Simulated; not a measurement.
# GeSe: a sweep of the sphere radii

Aim: hold GeSe and all else fixed and vary the sphere radii, to see how far energy and properties move.

Method: DFT, r2SCAN, all-electron LAPW, scalar-relativistic.

### 1 The structure to begin with

Symmetry: Fm-3m, No. 225, cubic system. Conventional cell: a = 5.617 Å, b = 5.617 Å, c = 5.617 Å, α = 90.00°, β = 90.00°, γ = 90.00°. Ge (site symmetry m-3m) has 6 Se at 2.81 Å as nearest neighbours. Around Se (site symmetry m-3m) lie 6 Ge at 2.81 Å.

Coordinates:

```xyz
2
Lattice="0.0000 2.8085 2.8085 2.8085 0.0000 2.8085 2.8085 2.8085 0.0000" Properties=species:S:1:pos:R:3 pbc="T T T"
Ge    0.0000    0.0000    0.0000
Se    2.8085    2.8085    2.8085
```

The cell is one relaxed in the Materials Project, used as it stands.

Atoms are numbered in the order of the input: Ge1, Se2.

### 2 With all sphere radii typed as 0.843 Å

input.yaml reads:

```yaml
crystal:
  lattice:
    - [0.0, 2.8084536552, 2.8084536552]
    - [2.8084536552, 0.0, 2.8084536552]
    - [2.8084536552, 2.8084536552, 0.0]
  atoms:
    - { symbol: Ge, position: [0.0, 0.0, 0.0] }
    - { symbol: Se, position: [0.5, 0.5, 0.5] }
kpoints:
  mp_grid: { grid: [13, 13, 13] }
scf:
  occupations: { method: fermi_dirac, width: 0.05 }
hamiltonian:
  xc: r2scan
  pseudopotentials:
    kind: all_electron
    lapw: { basis_error: 0.001, muffin_tin_radii: { Ge: 0.843, Se: 0.843 } }
output:
  forces: true
  stress: true
  eigenvalues: true
```

What it wrote, shortened:

```text
LAPW: plane waves up to 14.233 Å⁻¹, error target 1.0e-3 eV per atom; small_component_spin mean_spin; Ge in spheres of 0.843 Å, 22 of its electrons in bands, Dirac shells []; Se in spheres of 0.843 Å, 24 of its electrons in bands, Dirac shells []
[...]
Pseudopotentials: kind: all_electron
Pseudopotential: Ge, LAPW, valence charge 22, Koelling and Harmon's equation, gaussian nucleus
Pseudopotential: Se, LAPW, valence charge 24, Koelling and Harmon's equation, gaussian nucleus
Functional definition: r2SCAN
[...]
Crystal: 2 atoms, lattice volume = 44.303 Å³
Basis set: ecut = 771.8154935698606 eV, 2109 PW (Γ), exchange–correlation at level 3
Bands: 28, of which v1, the nominal top of the filled ones, is band 23 counted from 1 (22 counted from 0)
Symmetry: 48 space group operations
Space group: Fm-3m (ITA 225), of the structure as read, at distance tolerance 3.5e-5 Å
k-points: 84 of 2197
[...]
SCF iter   1: F=—  HF=-123263.622435 eV  |F-HF|=—  |Δ(HF+E_count)|=         —  Δρ=2.21e-2  dr2=4.19e-1  dr2_τ=3.47e-1  ethr=9.12e-4  ⟨swp⟩=2.0  Hψ=15216  notcnv=0
[...]
SCF iter   7: F=-123263.581706 eV  HF=-123263.581706 eV  |F-HF|=7.31e-8  |Δ(HF+E_count)|=   3.58e-6  Δρ=1.03e-5  dr2=2.95e-8  dr2_τ=6.26e-8  ethr=1.50e-9  ⟨swp⟩=3.0  Hψ=6984  notcnv=0
[...]
SCF converged after 7 iterations
Free energy (F): -123263.581706 eV
[...]
E sigma→0 (E₀):  -123263.581668 eV
Entropy (-TS):   -0.000075 eV (-0.038 meV/atom)
Fermi energy:    10.842926 eV
[...]
--- Forces (eV/Å), atoms counted from 1 ---
  atom   1  Ge     0.00000000    -0.00000000     0.00000000
  atom   2  Se     0.00000000    -0.00000000     0.00000000
[...]
--- Stress (GPa, compression-positive) ---
        0.081752       0.000000      -0.000000
        0.000000       0.081752       0.000000
       -0.000000       0.000000       0.081752
  P = ⅓ Tr σ = 0.0818 GPa (0.818 kbar)
--- Band table (eV; the first three rows and the last of 84) ---
[...]
```

Run time: 1.7 min. Hardware: 1 thread, shared host.

In short: pressure 0.08 GPa; gap on the k mesh 0.47 eV (an odd mesh misses the zone boundary).

### 3 With all sphere radii typed as 1.011 Å

Edit input.yaml of step 2 so:

```diff
@@ -16,3 +16,3 @@
     kind: all_electron
-    lapw: { basis_error: 0.001, muffin_tin_radii: { Ge: 0.843, Se: 0.843 } }
+    lapw: { basis_error: 0.001, muffin_tin_radii: { Ge: 1.011, Se: 1.011 } }
 output:
```

What it wrote, shortened:

```text
LAPW: plane waves up to 11.522 Å⁻¹, error target 1.0e-3 eV per atom; small_component_spin mean_spin; Ge in spheres of 1.011 Å, 22 of its electrons in bands, Dirac shells []; Se in spheres of 1.011 Å, 24 of its electrons in bands, Dirac shells []
[...]
[... 4 set-up lines as earlier in the session ...]
[...]
Crystal: 2 atoms, lattice volume = 44.303 Å³
Basis set: ecut = 505.83803811516236 eV, 1139 PW (Γ), exchange–correlation at level 3
Bands: 28, of which v1, the nominal top of the filled ones, is band 23 counted from 1 (22 counted from 0)
[... 2 set-up lines as earlier in the session ...]
k-points: 84 of 2197
[...]
SCF iter   1: F=—  HF=-123263.622534 eV  |F-HF|=—  |Δ(HF+E_count)|=         —  Δρ=2.19e-2  dr2=4.28e-1  dr2_τ=2.09e-1  ethr=9.31e-4  ⟨swp⟩=2.0  Hψ=14510  notcnv=0
[...]
SCF iter   7: F=-123263.581697 eV  HF=-123263.581697 eV  |F-HF|=6.51e-8  |Δ(HF+E_count)|=   3.40e-6  Δρ=9.47e-6  dr2=2.45e-8  dr2_τ=2.67e-8  ethr=1.39e-9  ⟨swp⟩=3.0  Hψ=6771  notcnv=0
[...]
SCF converged after 7 iterations
Free energy (F): -123263.581697 eV
[...]
E sigma→0 (E₀):  -123263.581659 eV
Entropy (-TS):   -0.000075 eV (-0.038 meV/atom)
Fermi energy:    10.842914 eV
[...]
--- Forces (eV/Å), atoms counted from 1 ---
  atom   1  Ge    -0.00000000    -0.00000000     0.00000000
  atom   2  Se     0.00000000    -0.00000000    -0.00000000
[...]
--- Stress (GPa, compression-positive) ---
        0.083831       0.000000       0.000000
        0.000000       0.083831      -0.000000
        0.000000      -0.000000       0.083831
  P = ⅓ Tr σ = 0.0838 GPa (0.838 kbar)
--- Band table (eV; the first three rows and the last of 84) ---
[...]
```

Run time: 50 s. Hardware: 1 thread, shared host.

This run gives: pressure 0.08 GPa; gap on the k mesh 0.47 eV (an odd mesh misses the zone boundary).

### 4 With all sphere radii typed as 1.18 Å

Edit input.yaml of step 3 so:

```diff
@@ -16,3 +16,3 @@
     kind: all_electron
-    lapw: { basis_error: 0.001, muffin_tin_radii: { Ge: 1.011, Se: 1.011 } }
+    lapw: { basis_error: 0.001, muffin_tin_radii: { Ge: 1.18, Se: 1.18 } }
 output:
```

What it wrote, shortened:

```text
LAPW: plane waves up to 9.548 Å⁻¹, error target 1.0e-3 eV per atom; small_component_spin mean_spin; Ge in spheres of 1.180 Å, 22 of its electrons in bands, Dirac shells []; Se in spheres of 1.180 Å, 24 of its electrons in bands, Dirac shells []
[...]
[... 4 set-up lines as earlier in the session ...]
[...]
Crystal: 2 atoms, lattice volume = 44.303 Å³
Basis set: ecut = 347.3465086366673 eV, 645 PW (Γ), exchange–correlation at level 3
Bands: 28, of which v1, the nominal top of the filled ones, is band 23 counted from 1 (22 counted from 0)
[... 2 set-up lines as earlier in the session ...]
k-points: 84 of 2197
[...]
SCF iter   1: F=—  HF=-123263.622651 eV  |F-HF|=—  |Δ(HF+E_count)|=         —  Δρ=2.18e-2  dr2=4.21e-1  dr2_τ=1.37e-1  ethr=9.14e-4  ⟨swp⟩=2.0  Hψ=14262  notcnv=0
[...]
SCF iter   7: F=-123263.581751 eV  HF=-123263.581751 eV  |F-HF|=7.87e-8  |Δ(HF+E_count)|=   3.53e-6  Δρ=9.94e-6  dr2=2.93e-8  dr2_τ=2.97e-8  ethr=1.16e-9  ⟨swp⟩=3.0  Hψ=7099  notcnv=0
[...]
SCF converged after 7 iterations
Free energy (F): -123263.581751 eV
[...]
E sigma→0 (E₀):  -123263.581713 eV
Entropy (-TS):   -0.000075 eV (-0.038 meV/atom)
Fermi energy:    10.842931 eV
[...]
--- Forces (eV/Å), atoms counted from 1 ---
  atom   1  Ge    -0.00000000     0.00000000    -0.00000000
  atom   2  Se     0.00000000    -0.00000000     0.00000000
[...]
--- Stress (GPa, compression-positive) ---
        0.083436       0.000000       0.000000
        0.000000       0.083436       0.000000
        0.000000       0.000000       0.083436
  P = ⅓ Tr σ = 0.0834 GPa (0.834 kbar)
--- Band table (eV; the first three rows and the last of 84) ---
[...]
```

It took 31 s on 1 thread, shared host.

Read from it: pressure 0.08 GPa; gap on the k mesh 0.47 eV (an odd mesh misses the zone boundary).

### 5 The sweep in one table

| sphere radius (Å) | energy from the first row (meV/atom) | pressure (GPa) | gap on the k mesh (eV) | SCF cycles, all passes | time |
| --- | --- | --- | --- | --- | --- |
| all sphere radii typed as 0.843 Å | 0.00 | 0.08 | 0.47 | 7 | 1.7 min |
| all sphere radii typed as 1.011 Å | 0.00 | 0.08 | 0.47 | 7 | 50 s |
| all sphere radii typed as 1.18 Å | -0.02 | 0.08 | 0.47 | 7 | 31 s |

Energies are those extrapolated to zero smearing.

### 6 Outcome

| quantity | value |
| --- | --- |
| largest change of energy from «all sphere radii typed as 0.843 Å» (zero smearing) | 0.0 meV/atom (all sphere radii typed as 1.18 Å) |
| pressure, in all runs (LAPW) | 0.08 GPa |
| gap, in all runs (LAPW) | 0.47 eV |

In words: Across the runs the energy spans 0.0 meV/atom. A complete basis would give the same answer for any radius, so the spread shows part of the basis error. The pressure spans under 0.01 GPa (LAPW).
